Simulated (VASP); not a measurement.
# CaNi2 (Fd-3m) in VASP: notebook, part 2 of 2

VASP 6.6.1.

## 3. Relaxation of cell and atoms, rSCAN, collinear spin, ferromagnetic start

File INCAR:

```
SYSTEM = CaNi2
PREC = Accurate ; ENCUT = 600
EDIFF = 1E-6 ; ISMEAR = 1
SIGMA = 0.1 ; LREAL = .False.
LASPH = .True. ; NELM = 150
ALGO = Normal ; ISIF = 3
LWAVE = .False. ; LCHARG = .False.
ISPIN = 2 ; MAGMOM = 1 1 1 1 0 0
LORBIT = 11 ; LMAXMIX = 4
METAGGA = RSCAN ; LMIXTAU = .True.
IBRION = 2 ; NSW = 60
EDIFFG = -0.01
```

File KPOINTS:

```
Automatic mesh
0
Gamma
  7 7 7
  0 0 0
```

File POSCAR:

```
CaNi2
1.0
    0.0000000000      3.5626648874      3.5626648874
    3.5626648874      0.0000000000      3.5626648874
    3.5626648874      3.5626648874      0.0000000000
Ni Ca
4 2
Direct
    0.1250000000      0.1250000000      0.6250000000
    0.1250000000      0.6250000000      0.1250000000
    0.6250000000      0.1250000000      0.1250000000
    0.1250000000      0.1250000000      0.1250000000
    0.7500000000      0.7500000000      0.7500000000
    0.5000000000      0.5000000000      0.5000000000
```

Potentials or basis: VASP PAW PBE potentials, release 64 (Ni, Ca_sv).

Launch:

```bash
$ cat potpaw_PBE.64/Ni/POTCAR potpaw_PBE.64/Ca_sv/POTCAR > POTCAR
$ mpirun -np 1 vasp_std > vasp.out
```

OUTCAR:

```text
SYSTEM = CaNi2
   PREC = Accurate
   ENCUT = 600
   EDIFF = 1E-6
   ISMEAR = 1
   LREAL = .False.
   LASPH = .True.
   NELM = 150
   ISIF = 3
   ISPIN = 2
   LORBIT = 11
   METAGGA = RSCAN
   IBRION = 2
   NSW = 60
   EDIFFG = -0.01

 ion  position               nearest neighbor table
   1  0.125  0.125  0.625-   4 2.52   2 2.52   3 2.52   4 2.52   2 2.52   3 2.52   5 2.95   5 2.95
                             6 2.95   6 2.95   5 2.95   6 2.95
   2  0.125  0.625  0.125-   4 2.52   1 2.52   1 2.52   3 2.52   4 2.52   3 2.52   6 2.95   5 2.95
                             5 2.95   6 2.95   5 2.95   6 2.95
   3  0.625  0.125  0.125-   4 2.52   1 2.52   2 2.52   1 2.52   2 2.52   4 2.52   6 2.95   5 2.95
                             6 2.95   5 2.95   6 2.95   5 2.95
   4  0.125  0.125  0.125-   1 2.52   2 2.52   3 2.52   1 2.52   2 2.52   3 2.52   5 2.95   6 2.95
                             5 2.95   6 2.95   5 2.95   6 2.95
   5  0.750  0.750  0.750-   1 2.95   2 2.95   3 2.95   2 2.95   3 2.95   4 2.95   1 2.95   3 2.95
                             4 2.95   1 2.95   2 2.95   4 2.95   6 3.09   6 3.09   6 3.09   6 3.09
   6  0.500  0.500  0.500-   1 2.95   2 2.95   4 2.95   1 2.95   3 2.95   4 2.95   2 2.95   3 2.95
                             4 2.95   1 2.95   2 2.95   3 2.95   5 3.09   5 3.09   5 3.09   5 3.09

  LATTYP: Found a face centered cubic cell.
 ALAT       =     7.1253297748

  Lattice vectors:

 A1 = (   0.0000000000,   3.5626648874,   3.5626648874)
 A2 = (   3.5626648874,   0.0000000000,   3.5626648874)
 A3 = (   3.5626648874,   3.5626648874,   0.0000000000)

Analysis of symmetry for initial positions (statically):
[... 280 lines left out ...]
  ext. energy  EPLUGINS =         0.00000000
  ---------------------------------------------------
  free energy    TOTEN  =       -97.64081164 eV

  energy without entropy =      -97.64664344  energy(sigma->0) =      -97.64275557

 E-fermi :   6.5755     XC(G=0): -12.3558

 val. band max:        6.5686615924   @ k =   0.1429   0.1429   0.0000
 cond. band min:       6.6160257836   @ k =  -0.1429   0.1429   0.0000
 fundamental gap:      0.0473641912
 Fermi energy:         6.5754700797

 spin component 1

 k-point     1 :       0.0000    0.0000    0.0000
  band No.  band energies     occupation
      1     -35.4897      1.00000
      2     -35.3180      1.00000
      3     -15.8538      1.00000
      4     -15.8536      1.00000
      5     -15.8536      1.00000
      6     -15.5100      1.00000
[... 809 lines left out ...]
     37      10.5397      0.00000
     38      10.5743      0.00000
 Fermi energy:         6.5754700797

 spin component 2

 k-point     1 :       0.0000    0.0000    0.0000
  band No.  band energies     occupation
      1     -35.5127      1.00000
      2     -35.3406      1.00000
      3     -15.8777      1.00000
      4     -15.8777      1.00000
      5     -15.8771      1.00000
      6     -15.5340      1.00000
[... 842 lines left out ...]
  FREE ENERGIE OF THE ION-ELECTRON SYSTEM (eV)
  ---------------------------------------------------
  free  energy   TOTEN  =       -97.6408116378 eV

  energy  without entropy=      -97.6466434402  energy(sigma->0) =      -97.64275557

 reached required accuracy - stopping structural energy minimisation

 total charge

# of ion       s       p       d       tot
------------------------------------------
    1        0.548   0.390   8.379   9.317
    2        0.548   0.390   8.379   9.317
    3        0.548   0.390   8.379   9.317
    4        0.548   0.390   8.379   9.317
    5        2.073   5.863   0.338   8.275
    6        2.073   5.863   0.338   8.275
--------------------------------------------------
tot          6.340  13.284  34.193  53.818

 magnetization (x)

# of ion       s       p       d       tot
------------------------------------------
    1       -0.002  -0.009   0.241   0.229
    2       -0.002  -0.009   0.241   0.229
    3       -0.002  -0.009   0.241   0.229
    4       -0.002  -0.009   0.241   0.229
    5        0.001  -0.004  -0.018  -0.021
    6        0.001  -0.004  -0.018  -0.021
--------------------------------------------------
tot         -0.008  -0.045   0.928   0.875
```

Results:

```
Free energy                                           : -97.6408 eV
Relaxed volume                                        : 14.99 Å³/atom
Relaxed cell                                          : a = 5.029 Å, b = 5.029 Å, c = 5.029 Å, α = 60.00°, β = 60.00°, γ = 60.00°
Space group after relaxing (to 0.05 Å)                : Fd-3m (No. 227)
Energy gained by relaxing                             : 0.2 meV/atom
Ionic steps                                           : 3
Pressure after relaxing                               : 0.0 GPa
Band gap on the k mesh                                : none (metal or under the smearing width)
Net moment                                            : 0.77 μB per cell
Site moments                                          : Ni +0.23; Ca -0.02 μB
Valence electrons inside the program's atomic spheres : Ni 9.32; Ca 8.28
```

Step by step:
```
step  energy change (eV)  largest force (eV/Å)  pressure (GPa)  volume (Å³)
   1              0.0000                0.0000           -0.59        90.44
   2             -0.0008                0.0000            0.28        89.71
   3             -0.0010                0.0000            0.04        89.92
```

Final structure:
```cif
data_structure
_symmetry_space_group_name_H-M 'P 1'
_symmetry_Int_Tables_number 1
_cell_length_a 5.0286
_cell_length_b 5.0286
_cell_length_c 5.0286
_cell_angle_alpha 60.000
_cell_angle_beta 60.000
_cell_angle_gamma 60.000
_cell_volume 89.92
loop_
_atom_site_label
_atom_site_type_symbol
_atom_site_fract_x
_atom_site_fract_y
_atom_site_fract_z
_atom_site_occupancy
Ni1 Ni 0.12500 0.12500 0.62500 1
Ni2 Ni 0.12500 0.62500 0.12500 1
Ni3 Ni 0.62500 0.12500 0.12500 1
Ni4 Ni 0.12500 0.12500 0.12500 1
Ca1 Ca 0.75000 0.75000 0.75000 1
Ca2 Ca 0.50000 0.50000 0.50000 1
```

Caveat: the PAW data sets were made with another functional, which shifts forces and pressure a little.

## 4. Relaxation of cell and atoms, r2SCAN+D4, collinear spin, ferromagnetic start

File INCAR:

```
SYSTEM = CaNi2
ALGO     = Normal         ! electronic algorithm
EDIFF    = 1E-7           ! SCF threshold, eV
EDIFFG   = -0.01          ! ionic threshold
ENCUT    = 600            ! plane-wave cutoff, eV
IBRION   = 2              ! ionic algorithm
ISIF     = 3              ! what is computed and relaxed
ISMEAR   = 1              ! smearing method
ISPIN    = 2              ! spin polarisation
IVDW     = 13             ! dispersion correction
LASPH    = .TRUE.         ! aspherical terms in the spheres
LCHARG   = .FALSE.        ! write CHGCAR
LMAXMIX  = 4              ! l up to which the mixer works
LMIXTAU  = .TRUE.       
LORBIT   = 11             ! projections on sites
LREAL    = .FALSE.        ! projectors in reciprocal space
LWAVE    = .FALSE.        ! write WAVECAR
MAGMOM   = 1 1 1 1 0 0    ! initial moments
METAGGA  = R2SCAN         ! meta-GGA
NELM     = 100            ! most SCF steps
NSW      = 60             ! ionic steps
PREC     = Accurate       ! precision mode
SIGMA    = 0.1            ! smearing width, eV
VDW_A1   = 0.51559235   
VDW_A2   = 5.77342911   
VDW_S6   = 1.0          
VDW_S8   = 0.6018749
```

File KPOINTS:

```
k-points
0
G
  7 7 7
  0 0 0
```

POSCAR is that of step 3.

Launch:

```bash
$ cat potpaw_PBE.64/Ni/POTCAR potpaw_PBE.64/Ca_sv/POTCAR > POTCAR
$ mpirun -np 1 vasp_std > vasp.out
```

The run converged. Its results:

| Item | Value |
| --- | --- |
| Free energy | -63.1808 eV |
| Relaxed volume | 14.95 Å³/atom |
| Relaxed cell | a = 5.024 Å, b = 5.024 Å, c = 5.024 Å, α = 60.00°, β = 60.00°, γ = 60.00° |
| Space group after relaxing (to 0.05 Å) | Fd-3m (No. 227) |
| Energy gained by relaxing | 0.3 meV/atom |
| Ionic steps | 3 |
| Pressure after relaxing | 0.0 GPa |
| Band gap on the k mesh | none (metal or under the smearing width) |
| Net moment | 0.77 μB per cell |
| Site moments | Ni +0.23; Ca -0.02 μB |
| Valence electrons inside the program's atomic spheres | Ni 9.32; Ca 8.27 |
| Dispersion energy per atom | -0.101 eV |

The path:
```csv
step,energy change (eV),largest force (eV/Å),pressure (GPa),volume (Å³)
1,0.0000,0.0000,-0.84,90.44
2,-0.0018,0.0000,0.33,89.41
3,-0.0020,0.0000,0.01,89.68
```

Final structure:
```
CELL_PARAMETERS angstrom
0.00000 3.55266 3.55266
3.55266 0.00000 3.55266
3.55266 3.55266 0.00000
ATOMIC_POSITIONS crystal
Ni 0.12500 0.12500 0.62500
Ni 0.12500 0.62500 0.12500
Ni 0.62500 0.12500 0.12500
Ni 0.12500 0.12500 0.12500
Ca 0.75000 0.75000 0.75000
Ca 0.50000 0.50000 0.50000
```

Levels at points of the mesh, in eV from the Fermi level:
Spin up:
```
           k point  band 28  band 29  band 30  band 31  band 32  band 33
(0.00, 0.00, 0.00)    -0.13    -0.13     0.55     0.55     0.64     0.64
```
Spin down:
```csv
k point,band 27,band 28,band 29,band 30,band 31,band 32,band 33,band 34
"(0.00, 0.00, 0.00)",0.36,0.36,0.36,0.47,0.47,0.54,0.54,0.54
```

Caveat: the PAW data sets were made with another functional, which shifts forces and pressure a little; pairwise dispersion overbinds metals, which lowers pressure and volume.

## 5. Overview

| level | gap on the mesh (eV) | pressure (GPa) | moment (μB) | relaxed volume (Å³/atom) |
| --- | --- | --- | --- | --- |
| r2SCAN | none | -0.1 | 0.78 | 15.09 |
| rSCAN | none | 0.0 | 0.77 | 14.99 |
| r2SCAN+D4 | none | 0.0 | 0.77 | 14.95 |

Alike in all rows: task relaxation of cell and atoms; potentials or basis VASP PAW PBE potentials, release 64 (Ni, Ca_sv); spin collinear, ferromagnetic start; cell relaxed; k mesh 7 × 7 × 7; cutoff (eV) 600; smearing methfessel-paxton 0.1 eV.

Caveats: the PAW data sets were made with another functional, which shifts forces and pressure a little; pairwise dispersion overbinds metals, which lowers pressure and volume (some runs).

Absolute energies hang on the potentials; compare differences alone.
